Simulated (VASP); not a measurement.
# TaC (Fm-3m) in VASP: a series of runs, part 2 of 2

VASP 6.6.1. Earlier steps stand in the parts before.

## Step 6: Single point, PBE, non-collinear spin, zero start, spin-orbit coupling (a relaxed cell with its volume scaled by 1.06)

INCAR

```
ALGO = Fast ; EDIFF = 1E-7
ENCUT = 520 ; GGA = PE
GGA_COMPAT = False ; ISIF = 2
ISMEAR = 0 ; KPAR = 4
LASPH = True ; LCHARG = False
LMAXMIX = 4 ; LORBIT = 11
LREAL = False ; LSORBIT = True
LWAVE = False ; MAGMOM = 0 0 0 0 0 0
NBANDS = 27 ; NELM = 60
PREC = Accurate ; SIGMA = 0.1
```

KPOINTS

```
k-points
0
Gamma
  16 16 16
```

POSCAR

```
TaC                                     
1.0
    0.0000000000      2.2839044392      2.2839044392
    2.2839044392      0.0000000000      2.2839044392
    2.2839044392      2.2839044392      0.0000000000
  Ta              C             
     1     1
Direct
     0.0000000000000000    0.0000000000000000    0.0000000000000000
     0.5000000000000000    0.5000000000000000    0.5000000000000000
```

Potentials or basis: VASP PAW PBE potentials, release 64 (Ta_pv, C).

Launch:

```sh
> cat potpaw_PBE.64/Ta_pv/POTCAR potpaw_PBE.64/C/POTCAR > POTCAR
> mpirun -np 4 vasp_ncl > vasp.out
```

OUTCAR:

```text
EDIFF = 1E-7
   ENCUT = 520
   GGA = PE
   ISIF = 2
   ISMEAR = 0
   LASPH = True
   LORBIT = 11
   LREAL = False
   LSORBIT = True
   NELM = 60
   PREC = Accurate

 ion  position               nearest neighbor table
   1  0.000  0.000  0.000-   2 2.28   2 2.28   2 2.28   2 2.28   2 2.28   2 2.28
   2  0.500  0.500  0.500-   1 2.28   1 2.28   1 2.28   1 2.28   1 2.28   1 2.28

  LATTYP: Found a face centered cubic cell.
 ALAT       =     4.5678088784

  Lattice vectors:

 A1 = (   0.0000000000,   2.2839044392,   2.2839044392)
 A2 = (   2.2839044392,   0.0000000000,   2.2839044392)
 A3 = (   2.2839044392,   2.2839044392,   0.0000000000)

Analysis of symmetry for initial positions (statically):
=====================================================================
 Subroutine PRICEL returns:
 Original cell was already a primitive cell.

 Routine SETGRP: Setting up the symmetry group for a
 face centered cubic supercell.

 Subroutine GETGRP returns: Found 48 space group operations
[... 959 lines left out ...]
     0.0000000     0.0000000     0.0000000     0.0000000     0.0000000     0.0000000     0.0000000
     0.0000000     0.0000000     0.0000000     0.0000000     0.0000000     0.0000000     0.0000000
     0.0000000     0.0000000     0.0000000     0.0000000     0.0000000     0.0000000     0.0000000
     0.0000000     0.0000000     0.0000000     0.0000000     0.0000000     0.0000000     0.0000000
     0.0000000     0.0000000     0.0000000     0.0000000     0.0000000     0.0000000     0.0000000
     0.0000000     0.0000000     0.0000000     0.0000000     0.0000000     0.0000000     0.0000000
     0.0000000     0.0000000     0.0000000     0.0000000     0.0000000     0.0000000     0.0000000

 Ion:    2  E_soc:     -0.0002294
 l=   1
     0.0000000    -0.0000382    -0.0000382
    -0.0000382     0.0000000    -0.0000382
    -0.0000382    -0.0000382     0.0000000
 l=   2
     0.0000000     0.0000000     0.0000000     0.0000000     0.0000000
     0.0000000     0.0000000     0.0000000     0.0000000     0.0000000
     0.0000000     0.0000000     0.0000000     0.0000000     0.0000000
     0.0000000     0.0000000     0.0000000     0.0000000     0.0000000
     0.0000000     0.0000000     0.0000000     0.0000000     0.0000000
 l=   3
     0.0000000     0.0000000     0.0000000     0.0000000     0.0000000     0.0000000     0.0000000
     0.0000000     0.0000000     0.0000000     0.0000000     0.0000000     0.0000000     0.0000000
     0.0000000     0.0000000     0.0000000     0.0000000     0.0000000     0.0000000     0.0000000
     0.0000000     0.0000000     0.0000000     0.0000000     0.0000000     0.0000000     0.0000000
     0.0000000     0.0000000     0.0000000     0.0000000     0.0000000     0.0000000     0.0000000
     0.0000000     0.0000000     0.0000000     0.0000000     0.0000000     0.0000000     0.0000000
     0.0000000     0.0000000     0.0000000     0.0000000     0.0000000     0.0000000     0.0000000

 total charge

# of ion       s       p       d       tot
------------------------------------------
    1        0.284   6.232   2.294   8.809
    2        0.856   1.529   0.000   2.385
--------------------------------------------------
tot          1.140   7.761   2.294  11.195

 magnetization (x)

# of ion       s       p       d       tot
------------------------------------------
    1        0.000   0.000   0.000   0.000
    2        0.000  -0.000   0.000  -0.000
--------------------------------------------------
tot          0.000  -0.000   0.000   0.000

 magnetization (y)

# of ion       s       p       d       tot
------------------------------------------
    1        0.000   0.000   0.000   0.000
    2        0.000  -0.000   0.000  -0.000
--------------------------------------------------
tot          0.000  -0.000   0.000   0.000

 magnetization (z)

# of ion       s       p       d       tot
------------------------------------------
    1        0.000   0.000   0.000   0.000
    2        0.000  -0.000   0.000  -0.000
--------------------------------------------------
tot          0.000   0.000   0.000   0.000
```

OSZICAR:

```text
N       E                     dE             d eps       ncg     rms          rms(c)
DAV:   1     0.114486389781E+03    0.11449E+03   -0.77163E+03  7830   0.113E+03
DAV:   2    -0.205087576754E+02   -0.13500E+03   -0.12845E+03  9121   0.342E+02
DAV:   3    -0.262535520425E+02   -0.57448E+01   -0.56292E+01  9588   0.652E+01
DAV:   4    -0.263187093133E+02   -0.65157E-01   -0.64979E-01  8980   0.710E+00
DAV:   5    -0.263192156720E+02   -0.50636E-03   -0.50627E-03  9239   0.627E-01    0.219E+01
RMM:   6    -0.228770973631E+02    0.34421E+01   -0.53850E+00  9232   0.149E+01    0.793E+00
RMM:   7    -0.228164734942E+02    0.60624E-01   -0.35379E-01  9979   0.419E+00    0.503E+00
RMM:   8    -0.227912465758E+02    0.25227E-01   -0.11711E-01  9778   0.244E+00    0.865E-01
RMM:   9    -0.227890107717E+02    0.22358E-02   -0.14961E-02 10706   0.820E-01    0.228E-01
RMM:  10    -0.227892105314E+02   -0.19976E-03   -0.31801E-03 11013   0.341E-01    0.206E-01
RMM:  11    -0.227891456843E+02    0.64847E-04   -0.68067E-04 10441   0.216E-01    0.568E-02
RMM:  12    -0.227890896858E+02    0.55999E-04   -0.15153E-04 11001   0.103E-01    0.247E-02
RMM:  13    -0.227890906059E+02   -0.92010E-06   -0.28709E-05 11640   0.434E-02    0.921E-03
RMM:  14    -0.227890907587E+02   -0.15284E-06   -0.48229E-06 11443   0.176E-02    0.486E-03
RMM:  15    -0.227890911727E+02   -0.41400E-06   -0.12483E-06 11319   0.947E-03    0.170E-03
RMM:  16    -0.227890914828E+02   -0.31015E-06   -0.29621E-07  8839   0.435E-03    0.780E-04
RMM:  17    -0.227890915092E+02   -0.26381E-07   -0.63205E-08  6697   0.214E-03
   1 F= -.22789092E+02 E0= -.22788141E+02  d E =-.190063E-02  mag=     0.0000     0.0000    -0.0000
```

It took 27 s on 4 MPI ranks of Intel Xeon 6975P-C (Granite Rapids), shared host; peak memory 0.3 GiB.

What came out:

* Free energy: -22.7891 eV
* Pressure: -16.6 GPa
* Net moment: 0.00 μB per cell
* Valence electrons inside the program's atomic spheres: Ta 8.81; C 2.38

Moments on the atoms (μB; x, y, z):
```
Ta  0.00 0.00 0.00
C   0.00 0.00 0.00
```

Caveat: so large a pressure means that the cell lies far from this level's equilibrium, or that cutoff or potentials fall short.

## Step 7: Summary

| cell | pressure (GPa) | moment (μB) |
| --- | --- | --- |
| as given | 0.0 | 0.00 |
| a relaxed cell with its volume scaled by 0.97 | 10.5 | 0.00 |
| a relaxed cell with its volume scaled by 1.03 | -8.9 | 0.00 |
| a relaxed cell with its volume scaled by 0.94 | 22.8 | 0.00 |
| a relaxed cell with its volume scaled by 1.06 | -16.6 | 0.00 |

Alike in all rows: task single point; level PBE; potentials or basis VASP PAW PBE potentials, release 64 (Ta_pv, C); spin non-collinear, zero start, SOC; k mesh 16 × 16 × 16; cutoff (eV) 520; smearing gaussian 0.1 eV.

Caveats: so large a pressure means that the cell lies far from this level's equilibrium, or that cutoff or potentials fall short (some runs).

Total energies depend on the potentials used, so only differences within one code and one set of settings carry meaning.
